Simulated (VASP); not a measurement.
# CoPtO2 (R-3m) in VASP: band structure with PBEsol

Aim: the band structure of CoPtO2 with PBEsol.

Everything below comes from runs of VASP 6.6.1. Logs are shortened: lines on timing, memory, paths and dates and some standing lists are left out, and cuts for length are marked.

### 1 The crystal as given

It takes space group R-3m (No. 166, trigonal). Conventional cell: a = 2.807 Å, b = 2.807 Å, c = 17.727 Å, α = 90.00°, β = 90.00°, γ = 120.00°. Co (site symmetry -3m) has 6 O at 1.89 Å as nearest neighbours. Pt (site symmetry -3m) is surrounded by 2 O at 1.99 Å. Around O (site symmetry 3m) lie 3 Co at 1.89 Å and 1 Pt at 1.99 Å.

The cell is a database's computed one.

### 2 Band structure, PBEsol

Contents of INCAR:

```
SYSTEM = CoPtO2
ALGO = Fast ; EDIFF = 1E-6
ENCUT = 520 ; GGA = PS
ICORELEVEL = 1 ; ISIF = 2
ISMEAR = 1 ; KPAR = 2
LASPH = .TRUE. ; LCHARG = .FALSE.
LMAXMIX = 4 ; LREAL = .FALSE.
LWAVE = .FALSE. ; NBANDS = 24
NELM = 80 ; PREC = Accurate
SIGMA = 0.1
```

Contents of KPOINTS:

```
k-points
0
G
  15 15 15
  0 0 0
```

Contents of POSCAR:

```
CoPtO2                                  
1.0
    1.4035184909      0.8103217800      5.9088920014
   -1.4035184909      0.8103217800      5.9088920014
    0.0000000000     -1.6206435502      5.9088920014
  Co              Pt              O             
     1     1     2
Direct
     0.5000000000000000    0.5000000000000000    0.5000000000000000
     0.0000000000000000    0.0000000000000000    0.0000000000000000
     0.8877985031883497    0.8877985031883497    0.8877985031883426
     0.1122014968116503    0.1122014968116503    0.1122014968116574
```

Contents of KPOINTS_OPT:

```
explicit points
188
Reciprocal
 0.0000000000  0.0000000000  0.0000000000 1
 0.0263157895  0.0000000000  0.0000000000 1
 0.0526315789  0.0000000000  0.0000000000 1
 0.0789473684  0.0000000000  0.0000000000 1
 0.1052631579  0.0000000000  0.0000000000 1
 0.1315789474  0.0000000000  0.0000000000 1
[... 180 lines left out ...]
 0.6603845015  0.6603845015  0.1792309970 1
 0.6603845015  0.3396154985  0.0000000000 1
```

Potentials or basis: VASP PAW PBE potentials, release 64 (Co, Pt, O).

Run with:

```sh
$ cat potpaw_PBE.64/Co/POTCAR potpaw_PBE.64/Pt/POTCAR potpaw_PBE.64/O/POTCAR > POTCAR
$ mpirun -np 2 vasp_std > vasp.out
```

OUTCAR:

```text
SYSTEM = CoPtO2
   EDIFF = 1E-6
   ENCUT = 520
   GGA = PS
   ISIF = 2
   ISMEAR = 1
   LASPH = .TRUE.
   LREAL = .FALSE.
   NELM = 80
   PREC = Accurate

 ion  position               nearest neighbor table
   1  0.500  0.500  0.500-   4 1.89   3 1.89   4 1.89   4 1.89   3 1.89   3 1.89
   2  0.000  0.000  0.000-   3 1.99   4 1.99
   3  0.888  0.888  0.888-   1 1.89   1 1.89   1 1.89   2 1.99
   4  0.112  0.112  0.112-   1 1.89   1 1.89   1 1.89   2 1.99

  LATTYP: Found a trigonal (rhomboedric) cell.
 ALAT       =     6.1271110832
 COS(alpha) =     0.8950566887

  Lattice vectors:

 A1 = (   1.4035184909,   0.8103217800,   5.9088920014)
 A2 = (  -1.4035184909,   0.8103217800,   5.9088920014)
 A3 = (   0.0000000000,  -1.6206435502,   5.9088920014)

Analysis of symmetry for initial positions (statically):
=====================================================================
 Subroutine PRICEL returns:
 Original cell was already a primitive cell.

 Routine SETGRP: Setting up the symmetry group for a
 trigonal (rhombohedral) supercell.

 Subroutine GETGRP returns: Found 12 space group operations
 (whereof 12 operations were pure point group operations)
 out of a pool of 12 trial point group operations.

The static configuration has the point symmetry D_3d.

Analysis of symmetry for dynamics (positions and initial velocities):
=====================================================================
 Subroutine PRICEL returns:
 Original cell was already a primitive cell.

 Routine SETGRP: Setting up the symmetry group for a
 trigonal (rhombohedral) supercell.

 Subroutine GETGRP returns: Found 12 space group operations
 (whereof 12 operations were pure point group operations)
 out of a pool of 12 trial point group operations.

The dynamic configuration has the point symmetry D_3d.

 Subroutine INISYM returns: Found 12 space group operations
 (whereof 12 operations are pure point group operations),
 and found     1 'primitive' translations

----------------------------------------------------------------------------------------

                                     Primitive cell

  volume of cell :      40.3212

  direct lattice vectors                    reciprocal lattice vectors
     1.403518491  0.810321780  5.908892001     0.356247533  0.205679610  0.056412155
    -1.403518491  0.810321780  5.908892001    -0.356247533  0.205679610  0.056412155
     0.000000000 -1.620643550  5.908892001     0.000000000 -0.411359219  0.056412156

  length of vectors
     6.127111083  6.127111083  6.127111081     0.415209270  0.415209270  0.415209271

  position of ions in fractional coordinates (direct lattice)
     0.500000000  0.500000000  0.500000000
     0.000000000  0.000000000  0.000000000
     0.887798503  0.887798503  0.887798503
     0.112201497  0.112201497  0.112201497

  ion indices of the primitive-cell ions
   primitive index   ion index
                 1           1
                 2           2
                 3           3
                 4           4

----------------------------------------------------------------------------------------

 KPOINTS: k-points

Automatic generation of k-mesh.
 Grid dimensions read from file:
 generate k-points for:   15   15   15

 Generating k-lattice:

  Cartesian coordinates                     Fractional coordinates (reciprocal lattice)
     0.023749836  0.013711974  0.003760810     0.066666667  0.000000000  0.000000000
    -0.023749836  0.013711974  0.003760810     0.000000000  0.066666667  0.000000000
     0.000000000 -0.027423948  0.003760810     0.000000000  0.000000000  0.066666667

  Length of vectors
     0.027680618  0.027680618  0.027680618

  Shift w.r.t. Gamma in fractional coordinates (k-lattice)
     0.000000000  0.000000000  0.000000000

 Subroutine IBZKPT returns following result:
 ===========================================

 Found    344 irreducible k-points:

 Following reciprocal coordinates:
            Coordinates               Weight
  0.000000  0.000000  0.000000      1.000000
  0.066667  0.000000  0.000000      6.000000
  0.133333  0.000000  0.000000      6.000000
  0.200000  0.000000  0.000000      6.000000
  0.266667  0.000000  0.000000      6.000000
  0.333333  0.000000  0.000000      6.000000
[... 16 lines left out ...]
  0.133333  0.133333 -0.000000      6.000000
  0.200000  0.133333  0.000000     12.000000
 [... further k-points ...]
   k-points           NKPTS =    344   k-points in BZ     NKDIM =    344   number of bands    NBANDS=     24
   number of dos      NEDOS =    301   number of ions     NIONS =      4
   total plane-waves  NPLWV = 110592
   dimension x,y,z NGX =    48 NGY =   48 NGZ =   48
   dimension x,y,z NGXF=    96 NGYF=   96 NGZF=   96
   ions per type =               1   1   2
   NGX,Y,Z   is equivalent  to a cutoff of  13.02, 13.02, 13.02 a.u.
   NGXF,Y,Z  is equivalent  to a cutoff of  26.05, 26.05, 26.05 a.u.
 SYSTEM =  CoPtO2
   PREC   = accura    normal or accurate (medium, high low for compatibility)
   ISTART =      0    job   : 0-new  1-cont  2-samecut
   ICHARG =      2    charge: 1-file 2-atom 10-const
   ISPIN  =      1    spin polarized calculation?
   LNONCOLLINEAR =      F non collinear calculations
   LSORBIT =      F    spin-orbit coupling
   LASPH  =      T    aspherical Exc in radial PAW
   ENCUT  =  520.0 eV  38.22 Ry    6.18 a.u.  11.39 11.39 11.39*2*pi/ulx,y,z
   NELM   =     80;   NELMIN=  2; NELMDL= -5     # of ELM steps
   EDIFF  = 0.1E-05   stopping-criterion for ELM
   LREAL  =      F    real-space projection
   EDIFFG = 0.1E-04   stopping-criterion for IOM
   NSW    =      0    number of steps for IOM
   IBRION =     -1    ionic relax: 0-MD 1-quasi-New 2-CG
   NFREE  =      0    steps in history (QN), initial steepest desc. (CG)
   ISIF   =      2    stress and relaxation
   ISYM   =      2    0-nonsym 1-usesym 2-fastsym
   POTIM  = 0.5000    time-step for ionic-motion
   TEBEG  =    0.0;   TEEND  =   0.0 temperature during run
   PSTRESS=    0.0 pullay stress
   NELECT =      31.0000    total number of electrons
   NUPDOWN=      -1.0000    fix difference up-down
   EMIN   =  10.00;   EMAX   =-10.00  energy-range for DOS
   EFERMI =   0.00;   METHOD = LEGACY
   ISMEAR =     1;   SIGMA  =   0.10  broadening in eV -4-tet -1-fermi 0-gaus
   EFERMI_NEDOS =   21; number of points for ismear=-14 and -15
   IALGO  =     68    algorithm
   IMIX   =      4    mixing-type and parameters
     AMIX     =   0.40;   BMIX     =  1.00
     AMIX_MAG =   1.60;   BMIX_MAG =  1.00
  volume/ion in A,a.u.               =      10.08        68.03
  Fermi-wavevector in a.u.,A,eV,Ry     =   1.499746  2.834109 30.602746  2.249238
  Thomas-Fermi vector in A             =   2.611336
   LORBIT       =      0    0 simple, 1 ext, 2 COOP (PROOUT), +10 PAW based schemes
   GGA     = PS    functional components
   LHFCALC =     F    Hartree Fock is set to
   AEXX    =    0.0000 exact exchange contribution
   IVDW    =     0    specifies the selected vdW correction
   LEPSILON=     F    determine dielectric tensor
   LRPA    =     F    only Hartree local field effects (RPA)
 non-spin polarized calculation
 RMM-DIIS sequential band-by-band and
 Methfessel and Paxton  Order N= 1 SIGMA  =   0.10
  energy-cutoff  :      520.00
  volume of cell :       40.32
 maximum number of plane-waves:      1104
 NGX is ok and might be reduce to    48
   NGX = 23   NGY = 23   NGZ = 23

 number of electron      31.0000002 magnetization

 Free energy of the ion-electron system (eV)
  ---------------------------------------------------
  ext. energy  EPLUGINS =         0.00000000
  ---------------------------------------------------
  free energy    TOTEN  =       -28.73234059 eV

  energy without entropy =      -28.73109137  energy(sigma->0) =      -28.73192418

 the core state eigenenergies are
   1-  1s  -7577.7395  2s   -884.0741  2p   -755.0226  3s    -86.9379  3p    -50.2179

   2-  1s -78389.8985  2s -13759.5465  2p -11919.8167  3s  -3223.3907  3p  -2687.8912
       3d  -2108.2661  4s   -683.6759  4p   -508.1175  4d   -295.1896  4f    -58.5946
       5s    -90.0218  5p    -44.1032
   3-  1s   -499.2725
   4-  1s   -499.2725

 E-fermi :   8.9034     XC(G=0): -13.0363

 val. band max:        8.9031358407   @ k =  -0.2000  -0.3333   0.0667
 cond. band min:       8.9036865579   @ k =  -0.2000   0.2000   0.0667
 fundamental gap:      0.0005507172
 Fermi energy:         8.9034371643

 k-point     1 :       0.0000    0.0000    0.0000
  band No.  band energies     occupation
      1     -12.8849      2.00000
      2     -10.8854      2.00000
      3      -1.0676      2.00000
      4       1.6112      2.00000
      5       2.1619      2.00000
      6       2.1619      2.00000
[... 16 lines left out ...]
     23      24.4949      0.00000
     24      26.2265      0.00000

 k-point     2 :       0.0667    0.0000    0.0000
  band No.  band energies     occupation
      1     -12.8304      2.00000
      2     -10.8802      2.00000
      3      -0.9982      2.00000
      4       1.7409      2.00000
      5       1.9947      2.00000
      6       2.1874      2.00000
[... 16 lines left out ...]
     23      24.6159      0.00000
     24      25.6201      0.00000

 k-point     3 :       0.1333    0.0000    0.0000
  band No.  band energies     occupation
      1     -12.6725      2.00000
      2     -10.8667      2.00000
      3      -0.8026      2.00000
      4       1.6336      2.00000
      5       2.0958      2.00000
      6       2.2597      2.00000
[... 16 lines left out ...]
     23      24.4037      0.00000
     24      24.6555      0.00000

 k-point     4 :       0.2000    0.0000    0.0000
  band No.  band energies     occupation
      1     -12.4277      2.00000
      2     -10.8502      2.00000
      3      -0.5162      2.00000
      4       1.2613      2.00000
      5       2.3666      2.00000
      6       2.4754      2.00000
[... 16 lines left out ...]
     23      23.2843      0.00000
     24      23.6985      0.00000

 k-point     5 :       0.2667    0.0000    0.0000
  band No.  band energies     occupation
      1     -12.1245      2.00000
      2     -10.8400      2.00000
      3      -0.1916      2.00000
      4       0.9535      2.00000
      5       2.3454      2.00000
      6       2.4906      2.00000
[... 16 lines left out ...]
     23      22.4761      0.00000
     24      23.2477      0.00000

 k-point     6 :       0.3333    0.0000    0.0000
  band No.  band energies     occupation
      1     -11.8010      2.00000
      2     -10.8472      2.00000
      3       0.0962      2.00000
      4       0.7103      2.00000
      5       1.9002      2.00000
      6       2.6129      2.00000
[... 16 lines left out ...]
     23      22.0768      0.00000
     24      23.8946      0.00000
[... 379 lines left out ...]
 k-point    21 :      -0.1333    0.0667    0.0000
  band No.  band energies     occupation
      1     -12.5291      2.00000
      2     -10.8453      2.00000
      3      -0.6539      2.00000
      4       1.4032      2.00000
      5       2.2689      2.00000
      6       2.4058      2.00000
[... 16 lines left out ...]
     23      23.6444      0.00000
     24      24.2733      0.00000

 k-point    22 :      -0.0667    0.0667    0.0000
  band No.  band energies     occupation
      1     -12.7272      2.00000
      2     -10.8656      2.00000
      3      -0.8805      2.00000
      4       1.7434      2.00000
      5       1.9834      2.00000
      6       2.2288      2.00000
[... 16 lines left out ...]
     23      24.7044      0.00000
     24      24.7463      0.00000

 k-point    23 :       0.1333    0.1333   -0.0000
  band No.  band energies     occupation
      1     -12.6616      2.00000
      2     -10.8852      2.00000
      3      -0.7536      2.00000
      4       1.6307      2.00000
      5       2.1172      2.00000
      6       2.2548      2.00000
[... 16 lines left out ...]
     23      24.3487      0.00000
     24      24.6499      0.00000

 k-point    24 :       0.2000    0.1333    0.0000
  band No.  band energies     occupation
      1     -12.5071      2.00000
      2     -10.8814      2.00000
      3      -0.5599      2.00000
      4       1.4071      2.00000
      5       2.2789      2.00000
      6       2.4255      2.00000
[... 16 lines left out ...]
     23      23.6436      0.00000
     24      24.2245      0.00000

 [... further k-points ...]

------------------------ aborting loop because EDIFF is reached ----------------------------------------

  FORCE on cell =-STRESS in cart. coord.  units (eV):
  Direction    XX          YY          ZZ          XY          YZ          ZX
  --------------------------------------------------------------------------------------
  -------------------------------------------------------------------------------------
  Total        0.0129573      0.0129573      0.0228895      0.0000000      0.0000000      0.0000000
  in kB        0.5148646      0.5148646      0.9095219      0.0000000      0.0000000      0.0000000
  external PRESSURE =       0.6464171 kB  Pullay stress =       0.0000000 kB

 VOLUME and BASIS-vectors are now :
 -----------------------------------------------------------------------------
  energy-cutoff  :      520.00
  volume of cell :       40.32
      direct lattice vectors                 reciprocal lattice vectors
     1.403518491  0.810321780  5.908892001     0.356247533  0.205679610  0.056412155
    -1.403518491  0.810321780  5.908892001    -0.356247533  0.205679610  0.056412155
     0.000000000 -1.620643550  5.908892001     0.000000000 -0.411359219  0.056412156

 POSITION                                       TOTAL-FORCE (eV/Angst)
 -----------------------------------------------------------------------------------
      0.00000      0.00000      8.86334         0.000000      0.000000     -0.000000
      0.00000      0.00000      0.00000         0.000000      0.000000     -0.000000
      0.00000      0.00000     15.73772         0.000000      0.000000      0.001276
      0.00000      0.00000      1.98896         0.000000     -0.000000     -0.001276
 -----------------------------------------------------------------------------------
    total drift:                               -0.000000      0.000000      0.000000

  FREE ENERGIE OF THE ION-ELECTRON SYSTEM (eV)
  ---------------------------------------------------
  free  energy   TOTEN  =       -28.7323405907 eV

  energy  without entropy=      -28.7310913698  energy(sigma->0) =      -28.73192418
```

Wall time 16 min (2 MPI ranks of Intel Xeon Platinum 8488C (Sapphire Rapids), shared host); peak memory 0.72 GiB.

What came out:

```
Free energy             : -28.7323 eV
Pressure                : 0.1 GPa
Band gap along the path : none (metal or under the smearing width)
```

Levels at the corners of the path, in eV from the Fermi level:
```
point  band 13  band 14  band 15  band 16  band 17  band 18
    Γ    -1.99    -1.68    -1.68    -1.56     1.85     1.85
    L    -1.25    -1.00     0.04     1.00     1.27     1.30
    L    -1.25    -1.00     0.04     1.00     1.27     1.30
   B1    -1.56    -1.35    -0.97     0.45     1.01     1.58
    B    -1.56    -1.35    -0.97     0.45     1.01     1.58
    Z    -1.91    -0.89    -0.77    -0.77     1.39     1.39
    Z    -1.91    -0.89    -0.77    -0.77     1.39     1.39
    Γ    -1.99    -1.68    -1.68    -1.56     1.85     1.85
    Γ    -1.99    -1.68    -1.68    -1.56     1.85     1.85
    X    -1.56    -1.35    -0.95     0.42     1.04     1.55
    Q    -1.56    -1.35    -0.95     0.42     1.04     1.55
    F    -1.24    -1.04     0.04     0.13     1.72     2.24
    F    -1.24    -1.04     0.04     0.13     1.72     2.24
   P1    -1.24    -1.04     0.02     0.25     1.61     1.91
   P1    -1.24    -1.04     0.02     0.25     1.61     1.91
    Z    -1.91    -0.89    -0.77    -0.77     1.39     1.39
    L    -1.25    -1.00     0.04     1.00     1.27     1.30
    P    -1.24    -1.04     0.02     0.25     1.61     1.91
```

Core levels (eV, on the scale of the bands):
```csv
atom,levels
1 Co,"1s -7577.7, 2s -884.1, 2p -755.0, 3s -86.9, 3p -50.2"
2 Pt,"1s -78389.9, 2s -13759.5, 2p -11919.8, 3s -3223.4, 3p -2687.9, 3d -2108.3, 4s -683.7, 4p -508.1, 4d -295.2, 4f -58.6, 5s -90.0, 5p -44.1"
3 O,1s -499.3
4 O,1s -499.3
```

Caveat: the PAW data sets were made with another functional, which shifts forces and pressure a little; spin-orbit coupling is left out, which moves the levels of the heavy elements; an odd number of electrons without spin polarisation forces a metal; a magnetic or distorted state may lie lower; the run has no spin polarisation; semilocal functionals often make such compounds metallic where correlation or magnetic order opens a gap, which also shifts bond lengths. Spin polarisation is off, so any magnetic state and its effect on volume and gap are missing.
